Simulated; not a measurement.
# MoSe2 (R3m): one cell under locks on the spin (series 3), part 2 of 2

Task: run MoSe2 (R3m) at one cell with the spin set up in several ways. Cell and atoms stay fixed.

DFT PBEsol+U (U = 2 eV, J = 0.7 eV on Mo d), plane waves, PAW.

## (3) Total moment locked at zero, no site moments, 0.00 μB per cell

input.yaml

```yaml
crystal:
  lattice:
    - [1.64600053, 0.95031885, 6.46399837]
    - [-1.64600053, 0.95031885, 6.46399837]
    - [0.0, -3.8012754, 12.92799674]
  atoms:
    - { symbol: Mo, position: [0.6667, 0.6667, 0.33335] }
    - { symbol: Se, position: [0.2503666667, 0.2503666667, 0.1251833334] }
    - { symbol: Se, position: [0.4167, 0.4167, 0.20835] }
    - { symbol: Mo, position: [0.6667, 0.6667, 0.83335] }
    - { symbol: Se, position: [0.2503666667, 0.2503666667, 0.6251833334] }
    - { symbol: Se, position: [0.4167, 0.4167, 0.70835] }
basis:
  ecutwfc: 420
  ecutrho_ratio: 4
kpoints:
  mp_grid: { grid: [7, 7, 4] }
hamiltonian:
  xc: pbesol
  hubbard:
    sites:
      - { site: 0, l: d, u: 2.0, j: 0.7 }
      - { site: 3, l: d, u: 2.0, j: 0.7 }
scf:
  occupations: { method: gaussian, width: 0.05 }
  lower_state_search: "off"
  max_iter: 150
output:
  forces: true
  stress: true
  eigenvalues: true
  populations: true
  hubbard: { sites: [{ site: 0, l: d }, { site: 3, l: d }] }
magnetization:
  spin_polarized: true
  initial_magnetization: 0.0
  spin_locking: { lock_magnetization: hard }
```

The lock stays on to the end, so the result is a constrained state.

Run with:

```
> dft run input.yaml --threads 4 --pin off --max-ram 6144MiB --backend cpu --events-out ev --progress --plain --runs-dir out
```

What it wrote (excerpt; [...] marks lines left out):

```text
Warning: output.stress: scf.convergence.dr2_threshold = 1e-7 eV (the SCF's general default) is looser than the 6e-10 eV advised for a printed stress (1e-10 eV for each atom of the cell: 6). What an SCF threshold leaves in a stress goes as its square root, and in the free energy as the [...]
Warning: RAYON_NUM_THREADS=4 ignored (pool sized by the plan → 4); use --threads N
[...]
Mo: projections on atomic orbitals take those of the free atom [Ar 3d10] 4s2 4p6 4d5 5s1, of charge +0.00 (hamiltonian.pseudopotentials.projection_atoms); the dataset's partial waves leave at most 6.0e-6 of an orbital's norm unspanned inside its sphere
Se: projections on atomic orbitals take those of the free atom [Ar] 3d10 4s2 4p4, of charge +0.00 (hamiltonian.pseudopotentials.projection_atoms); the dataset's partial waves leave at most 2.3e-6 of an orbital's norm unspanned inside its sphere
[...]
Pseudopotentials: kind: paw
Pseudopotential: Mo, paw, valence charge 14, recommended cutoff 420 eV (normal), Mo.paw
[...]
  site symbol       q [e]    m [muB]
     0     Mo     13.8034     0.0000
     1     Se     16.0136     0.0000
     2     Se     16.0111     0.0000
     3     Mo     13.8034     0.0000
     4     Se     16.0136     0.0000
     5     Se     16.0111     0.0000
  spilling = 0.003736 (of n_electrons = 92.000000)
--- Occupation matrices: 2 shells (run DFT+U table (all-electron-ortho-atomic); ε = 2.84e-3) ---
  Mo0 d_4D: site group C3v (3m); on the run's cell Cs (m)
  Mo0 d_4D up     Tr n = 2.6634  λ = 0.496 0.496 0.542 0.542 0.587  [2× xz 0.50 E(1.00)/A'(0.50) | 2× xy 0.50 E(1.00)/A'(0.50) | z2 1.00 A1(1.00)/A'(1.00)]
  Mo0 d_4D dn     Tr n = 2.6634  λ = 0.496 0.496 0.542 0.542 0.587  [2× xz 0.50 E(1.00)/A'(0.50) | 2× xy 0.50 E(1.00)/A'(0.50) | z2 1.00 A1(1.00)/A'(1.00)]
  Mo3 d_4D: site group C3v (3m); on the run's cell Cs (m)
  Mo3 d_4D up     Tr n = 2.6634  λ = 0.496 0.496 0.542 0.542 0.587  [2× xz 0.50 E(1.00)/A'(0.50) | 2× xy 0.50 E(1.00)/A'(0.50) | z2 1.00 A1(1.00)/A'(1.00)]
  Mo3 d_4D dn     Tr n = 2.6634  λ = 0.496 0.496 0.542 0.542 0.587  [2× xz 0.50 E(1.00)/A'(0.50) | 2× xy 0.50 E(1.00)/A'(0.50) | z2 1.00 A1(1.00)/A'(1.00)]
  Tr n, λ and their labels are of the run-group-symmetrised matrices; stabiliser: 8 of 8 elements of G0×{1,Θ} (closed), max defect 7.0e-16 at τ = 6.0e-4
```

Wall time 11 s (4 threads of Intel Xeon at 2.60GHz (Ice Lake), shared host); peak memory 0.98 GiB.

End state: a gap on the mesh of 0.98 eV, pressure 2.8 GPa, no moment over 0.05 μB in any sphere, largest force component 0.80 eV/Å, 4 symmetry operations imposed.

How the shells are filled (orbitals counted by the eigenvalues of the occupation matrices):

| shell | channel | electrons | over 0.8 | 0.2 to 0.8 | under 0.2 |
| --- | --- | --- | --- | --- | --- |
| Mo 4d (atom 1) | up | 2.66 | 0 | 5 | 0 |
| Mo 4d (atom 1) | down | 2.66 | 0 | 5 | 0 |

## (4) Antiferromagnetic directions held

input.yaml

```yaml
crystal:
  lattice:
    - [1.64600053, 0.95031885, 6.46399837]
    - [-1.64600053, 0.95031885, 6.46399837]
    - [0.0, -3.8012754, 12.92799674]
  atoms:
    - { symbol: Mo, position: [0.6667, 0.6667, 0.33335], spin: 2.0 }
    - { symbol: Se, position: [0.2503666667, 0.2503666667, 0.1251833334] }
    - { symbol: Se, position: [0.4167, 0.4167, 0.20835] }
    - { symbol: Mo, position: [0.6667, 0.6667, 0.83335], spin: -2.0 }
    - { symbol: Se, position: [0.2503666667, 0.2503666667, 0.6251833334] }
    - { symbol: Se, position: [0.4167, 0.4167, 0.70835] }
basis:
  ecutwfc: 420
  ecutrho_ratio: 4
kpoints:
  mp_grid: { grid: [7, 7, 4] }
hamiltonian:
  xc: pbesol
  hubbard:
    sites:
      - { site: 0, l: d, u: 2.0, j: 0.7, starting_ns: [{ spin: up, occupation_matrix: s0up }, { spin: down, occupation_matrix: s0down }] }
      - { site: 3, l: d, u: 2.0, j: 0.7, starting_ns: [{ spin: up, occupation_matrix: s3up }, { spin: down, occupation_matrix: s3down }] }
    occupation_matrices:
      s0up:
        matrix:
          - [0.97, 0.0, 0.0, -0.0019, 0.0]
          - [0.0, 0.02003, 0.0, 0.0, -0.0057]
          - [0.0, 0.0, 0.02, 0.0, 0.0]
          - [-0.0019, 0.0, 0.0, 0.02, 0.0]
          - [0.0, -0.0057, 0.0, 0.0, 0.96997]
      s0down:
        matrix:
          - [0.02, 0.0, 0.0, 0.0, 0.0]
          - [0.0, 0.02, 0.0, 0.0, 0.0]
          - [0.0, 0.0, 0.02, 0.0, 0.0]
          - [0.0, 0.0, 0.0, 0.02, 0.0]
          - [0.0, 0.0, 0.0, 0.0, 0.02]
      s3up:
        matrix:
          - [0.02, 0.0, 0.0, 0.0, 0.0]
          - [0.0, 0.02, 0.0, 0.0, 0.0]
          - [0.0, 0.0, 0.02, 0.0, 0.0]
          - [0.0, 0.0, 0.0, 0.02, 0.0]
          - [0.0, 0.0, 0.0, 0.0, 0.02]
      s3down:
        matrix:
          - [0.97, 0.0, 0.0, -0.0019, 0.0]
          - [0.0, 0.02003, 0.0, 0.0, -0.0057]
          - [0.0, 0.0, 0.02, 0.0, 0.0]
          - [-0.0019, 0.0, 0.0, 0.02, 0.0]
          - [0.0, -0.0057, 0.0, 0.0, 0.96997]
    ns_hold: { iters: 8 }
scf:
  occupations: { method: gaussian, width: 0.05 }
  lower_state_search: "off"
  max_iter: 150
output:
  forces: true
  stress: true
  eigenvalues: true
  populations: true
  hubbard: { sites: [{ site: 0, l: d }, { site: 3, l: d }] }
magnetization:
  spin_polarized: true
  spin_locking: { lock_directions: true }
```

The typed matrices put 0.97 on the chosen orbitals and 0.02 on the others, and are held for 8 cycles. The lock stays on to the end, so the result is a constrained state.

Run with:

```
> dft run input.yaml --threads 4 --pin off --max-ram 6144MiB --backend cpu --events-out ev --progress --plain --runs-dir out
```

What it wrote (excerpt; [...] marks lines left out):

```text
Warning: output.stress: scf.convergence.dr2_threshold = 1e-7 eV (the SCF's general default) is looser than the 6e-10 eV advised for a printed stress (1e-10 eV for each atom of the cell: 6). What an SCF threshold leaves in a stress goes as its square root, and in the free energy as the [...]
Warning: output.stress: the lock of the moments that magnetization.spin_locking holds to the close lets an SCF meet its threshold on dr2 anywhere within the lock's freeze window, and the stress can move with the moments there: no threshold on dr2 bounds that. The window is the square root [...]
Warning: RAYON_NUM_THREADS=4 ignored (pool sized by the plan → 4); use --threads N
[...]
Mo: projections on atomic orbitals take those of the free atom [Ar 3d10] 4s2 4p6 4d5 5s1, of charge +0.00 (hamiltonian.pseudopotentials.projection_atoms); the dataset's partial waves leave at most 6.0e-6 of an orbital's norm unspanned inside its sphere
Se: projections on atomic orbitals take those of the free atom [Ar] 3d10 4s2 4p4, of charge +0.00 (hamiltonian.pseudopotentials.projection_atoms); the dataset's partial waves leave at most 2.3e-6 of an orbital's norm unspanned inside its sphere
[...]
[... 4 set-up lines as earlier in the session ...]
[...]
WARN: the starting moments were not kept: the SCF closed with an absolute magnetisation of 8.8e-6 μB, where they sum to 4 μB in size (2 sites). That is at most 0.1 of that sum. Measured as dr2_m measures the in/out step, that magnetisation stands 9.2e-12 eV from none, at or under the [...]
WARN: hamiltonian.hubbard: on 4 of 4 specified blocks the occupation matrix of this SCF's result fails the test of the specified filling. At site 0 ↑ (sites count from 0 in the list of atoms of the cell that this SCF solves) the least filled combination of the orbitals specified full has [...]
     1     Se     16.0136     0.0000
     2     Se     16.0111     0.0000
     3     Mo     13.8034    -0.0000
     4     Se     16.0136    -0.0000
     5     Se     16.0111    -0.0000
  spilling = 0.003736 (of n_electrons = 92.000000)
--- Occupation matrices: 2 shells (run DFT+U table (all-electron-ortho-atomic); ε = 3.67e-4) ---
  Mo0 d_4D: site group C3v (3m); on the run's cell Cs (m)
  Mo0 d_4D up     Tr n = 2.6634  λ = 0.496 0.496 0.542 0.542 0.587  [2× xz 0.50 E(1.00)/A'(0.50) | 2× xy 0.50 E(1.00)/A'(0.50) | z2 1.00 A1(1.00)/A'(1.00)]
  Mo0 d_4D dn     Tr n = 2.6634  λ = 0.496 0.496 0.542 0.542 0.587  [2× xz 0.50 E(1.00)/A'(0.50) | 2× xy 0.50 E(1.00)/A'(0.50) | z2 1.00 A1(1.00)/A'(1.00)]
  specified occupation → Mo0 d_4D up: matrix, ‖Δ‖_F = 1.0276, Tr Δ = -0.6634, displaced = 1.1427, d_λ = 1.0276; orbital distance = 0.7071
  specified occupation → Mo0 d_4D dn: matrix, ‖Δ‖_F = 1.1489, Tr Δ = -2.5634, displaced = 1.2817, d_λ = 1.1489; orbital distance = 0.0000
  Mo3 d_4D: site group C3v (3m); on the run's cell Cs (m)
  Mo3 d_4D up     Tr n = 2.6634  λ = 0.496 0.496 0.542 0.542 0.587  [2× xz 0.50 E(1.00)/A'(0.50) | 2× xy 0.50 E(1.00)/A'(0.50) | z2 1.00 A1(1.00)/A'(1.00)]
  Mo3 d_4D dn     Tr n = 2.6634  λ = 0.496 0.496 0.542 0.542 0.587  [2× xz 0.50 E(1.00)/A'(0.50) | 2× xy 0.50 E(1.00)/A'(0.50) | z2 1.00 A1(1.00)/A'(1.00)]
  specified occupation → Mo3 d_4D up: matrix, ‖Δ‖_F = 1.1489, Tr Δ = -2.5634, displaced = 1.2817, d_λ = 1.1489; orbital distance = 0.0000
  specified occupation → Mo3 d_4D dn: matrix, ‖Δ‖_F = 1.0276, Tr Δ = -0.6634, displaced = 1.1427, d_λ = 1.0276; orbital distance = 0.7071
  Tr n, λ and their labels are of the run-group-symmetrised matrices; stabiliser: 8 of 8 elements of G0×{1,Θ} (closed), max defect 3.5e-6 at τ = 7.8e-5
```

It took 50 s on 4 threads of Intel Xeon at 2.60GHz (Ice Lake), shared host; peak memory 1 GiB.

End state: a gap on the mesh of 0.98 eV, pressure 2.8 GPa, no moment over 0.05 μB in any sphere, largest force component 0.80 eV/Å, 2 symmetry operations imposed. The program reports that the typed filling wasn't kept.

The shells' filling, with natural orbitals sorted by occupation:

| shell | channel | electrons | over 0.8 | 0.2 to 0.8 | under 0.2 |
| --- | --- | --- | --- | --- | --- |
| Mo 4d (atom 1) | up | 2.66 | 0 | 5 | 0 |
| Mo 4d (atom 1) | down | 2.66 | 0 | 5 | 0 |

## (5) Antiferromagnetic site moments held at first, then free

input.yaml, as its differences from that of step 4:

```diff
@@ -65,2 +65,2 @@
   spin_polarized: true
-  spin_locking: { lock_directions: true }
+  spin_locking: { lock_spins: true, n_iters: 12 }
```

The typed matrices put 0.97 on the chosen orbitals and 0.02 on the others, and are held for 8 cycles. The lock is temporary (n_iters 12) and is released on the way.

Run with:

```
> dft run input.yaml --threads 4 --pin off --max-ram 6144MiB --backend cpu --events-out ev --progress --plain --runs-dir out
```

What it wrote (excerpt; [...] marks lines left out):

```text
Warning: output.stress: scf.convergence.dr2_threshold = 1e-7 eV (the SCF's general default) is looser than the 6e-10 eV advised for a printed stress (1e-10 eV for each atom of the cell: 6). What an SCF threshold leaves in a stress goes as its square root, and in the free energy as the [...]
Warning: RAYON_NUM_THREADS=4 ignored (pool sized by the plan → 4); use --threads N
[...]
Mo: projections on atomic orbitals take those of the free atom [Ar 3d10] 4s2 4p6 4d5 5s1, of charge +0.00 (hamiltonian.pseudopotentials.projection_atoms); the dataset's partial waves leave at most 6.0e-6 of an orbital's norm unspanned inside its sphere
Se: projections on atomic orbitals take those of the free atom [Ar] 3d10 4s2 4p4, of charge +0.00 (hamiltonian.pseudopotentials.projection_atoms); the dataset's partial waves leave at most 2.3e-6 of an orbital's norm unspanned inside its sphere
[...]
[... 4 set-up lines as earlier in the session ...]
[...]
Crystal: 6 atoms, lattice volume = 121.334 Å³
[...]
WARN: the starting moments were not kept: the SCF closed with an absolute magnetisation of 1.3e-5 μB, where they sum to 4 μB in size (2 sites). That is at most 0.1 of that sum. Measured as dr2_m measures the in/out step, that magnetisation stands 2.2e-11 eV from none, at or under the [...]
WARN: hamiltonian.hubbard: on 4 of 4 specified blocks the occupation matrix of this SCF's result fails the test of the specified filling. At site 0 ↑ (sites count from 0 in the list of atoms of the cell that this SCF solves) the least filled combination of the orbitals specified full has [...]
  spilling = 0.003736 (of n_electrons = 92.000000)
--- Occupation matrices: 2 shells (run DFT+U table (all-electron-ortho-atomic); ε = 8.31e-4) ---
  Mo0 d_4D: site group C3v (3m); on the run's cell Cs (m)
  Mo0 d_4D up     Tr n = 2.6634  λ = 0.496 0.496 0.542 0.542 0.587  [2× xz 0.50 E(1.00)/A'(0.50) | 2× xy 0.50 E(1.00)/A'(0.50) | z2 1.00 A1(1.00)/A'(1.00)]
  Mo0 d_4D dn     Tr n = 2.6634  λ = 0.496 0.496 0.542 0.542 0.587  [2× xz 0.50 E(1.00)/A'(0.50) | 2× xy 0.50 E(1.00)/A'(0.50) | z2 1.00 A1(1.00)/A'(1.00)]
  specified occupation → Mo0 d_4D up: matrix, ‖Δ‖_F = 1.0276, Tr Δ = -0.6634, displaced = 1.1427, d_λ = 1.0276; orbital distance = 0.7071
  specified occupation → Mo0 d_4D dn: matrix, ‖Δ‖_F = 1.1489, Tr Δ = -2.5634, displaced = 1.2817, d_λ = 1.1489; orbital distance = 0.0000
  Mo3 d_4D: site group C3v (3m); on the run's cell Cs (m)
  Mo3 d_4D up     Tr n = 2.6634  λ = 0.496 0.496 0.542 0.542 0.587  [2× xz 0.50 E(1.00)/A'(0.50) | 2× xy 0.50 E(1.00)/A'(0.50) | z2 1.00 A1(1.00)/A'(1.00)]
  Mo3 d_4D dn     Tr n = 2.6634  λ = 0.496 0.496 0.542 0.542 0.587  [2× xz 0.50 E(1.00)/A'(0.50) | 2× xy 0.50 E(1.00)/A'(0.50) | z2 1.00 A1(1.00)/A'(1.00)]
  specified occupation → Mo3 d_4D up: matrix, ‖Δ‖_F = 1.1489, Tr Δ = -2.5634, displaced = 1.2817, d_λ = 1.1489; orbital distance = 0.0000
  specified occupation → Mo3 d_4D dn: matrix, ‖Δ‖_F = 1.0276, Tr Δ = -0.6634, displaced = 1.1427, d_λ = 1.0276; orbital distance = 0.7071
  Tr n, λ and their labels are of the run-group-symmetrised matrices; stabiliser: 8 of 8 elements of G0×{1,Θ} (closed), max defect 6.6e-6 at τ = 1.8e-4
```

Run time: 50 s. Hardware: 4 threads of Intel Xeon at 2.60GHz (Ice Lake), shared host; peak memory 1 GiB.

Result: a gap on the mesh of 0.98 eV, pressure 2.8 GPa, no moment over 0.05 μB in any sphere, largest force component 0.80 eV/Å, 2 symmetry operations imposed. The program reports that the typed filling wasn't kept.

How the shells are filled (orbitals counted by the eigenvalues of the occupation matrices):

| shell | channel | electrons | over 0.8 | 0.2 to 0.8 | under 0.2 |
| --- | --- | --- | --- | --- | --- |
| Mo 4d (atom 1) | up | 2.66 | 0 | 5 | 0 |
| Mo 4d (atom 1) | down | 2.66 | 0 | 5 | 0 |

## (6) All runs side by side

This closing draws on all 2 parts.

Energies count from the lowest free state and have the smearing extrapolated to zero; for held moments they are taken at the target, with the constraint's term.

| start | energy (meV/atom) | gap (eV) | pressure (GPa) | largest moment (μB) | SCF cycles | time |
| --- | --- | --- | --- | --- | --- | --- |
| antiferromagnetic start, free (earlier series) | 0.0 | 0.98 | 2.8 | 0.00 | 23 | 25 s |
| antiferromagnetic directions held [held] | 0.0 | 0.98 | 2.8 | 0.00 | 25 | 50 s |
| antiferromagnetic site moments held at first, then free | 0.0 | 0.98 | 2.8 | 0.00 | 28 | 50 s |
| total moment locked at zero, no site moments, 0.00 μB per cell [held] | 0.0 | 0.98 | 2.8 | 0.00 | 10 | 11 s |
| total moment locked, 4.40 μB per cell [held] | 585.1 | metal | 13.9 | 1.38 | 20 | 37 s |

The 2 free runs end within about 1 meV/atom of each other. The lock of «antiferromagnetic directions held» costs nothing: that run ends at the energy of the lowest free state, with its moments gone, so the lock held nothing. The lowest state found need not be the ground state, and the geometry wasn't relaxed for any of them.
